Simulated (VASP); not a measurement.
Al2Os: electric field gradients with LDA

The system is Al2Os.

```
Al Os
1.0
    -1.57766    1.57766    4.15127
     1.57766   -1.57766    4.15127
     1.57766    1.57766   -4.15127
Al Os
2 1
Direct
  0.29803 0.29803 0.88000
  0.66133 0.66133 0.00000
  0.04064 0.04064 0.12000
```

The cell comes from a database or a generator and needn't be the stable form of this composition.

The cell isn't the ideal one: shortest bond scaled by 0.76, PAW files.

```yaml
Program: VASP 6.6.1
Task: electric field gradients
Functional: LDA
Potentials_or_basis: VASP PAW LDA potentials, release 64 (Al, Os)
Cutoff: 520 eV
k_mesh: 10 × 10 × 10
Occupations: fermi-dirac, width 0.03 eV
Spin: no spin polarisation
Dipole_correction: no
Further_INCAR_settings: ALGO = Fast; EDIFF = 1e-08; NBANDS = 14
```

```json
{
 "Pressure": "23.9 GPa",
 "Largest force": "11.557 eV/Å",
 "Band gap on the k mesh": "none (metal or under the smearing width)"
}
```

Forces on the atoms (eV/Å):
```
Al   6.722  6.722 -6.573
Al   0.126  0.126  0.480
Os  -6.847 -6.847  6.093
```

Stress tensor (GPa, compression positive):
```
 22.04  25.01 -17.93
 25.01  22.04 -17.93
-17.93 -17.93  27.54
```

Levels at points of the mesh, in eV from the Fermi level:
| k point | band 5 | band 6 | band 7 | band 8 | band 9 | band 10 |
| --- | --- | --- | --- | --- | --- | --- |
| (0.00, 0.00, 0.00) | -2.28 | -1.95 | -1.30 | 2.69 | 4.34 | 5.46 |
| (0.50, 0.00, 0.00) | -3.39 | -2.41 | -1.77 | 0.44 | 2.55 | 5.10 |
| (0.00, 0.50, 0.50) | -3.35 | -2.54 | -1.73 | 0.39 | 3.21 | 5.23 |
| (0.50, 0.50, 0.00) | -3.43 | -1.47 | -0.81 | 0.22 | 1.61 | 2.27 |
| (0.00, 0.00, 0.50) | -3.21 | -1.28 | -1.16 | 0.24 | 1.19 | 2.89 |
| (0.50, 0.50, 0.50) | -2.29 | -1.75 | -1.31 | 2.91 | 3.17 | 6.43 |

Electric field gradients, principal values (V/Å²):
```tsv
atom	Vxx	Vyy	Vzz
1 Al	7.323	25.347	-32.669
2 Al	17.346	24.253	-41.598
3 Os	78.533	189.769	-268.302
```

Wall time 2.9 min on 1 thread of Intel(R) Xeon(R) 6975P-C (Granite Rapids), on a shared host, peak memory 0.31 GiB.

Caveat: so large a pressure means that the cell lies far from this level's equilibrium, or that cutoff or potentials fall short; forces of over 1 eV/Å show positions far from the minimum, so gaps and moduli don't describe the material at rest. Spin-orbit coupling is left out, which matters for the levels of Os.
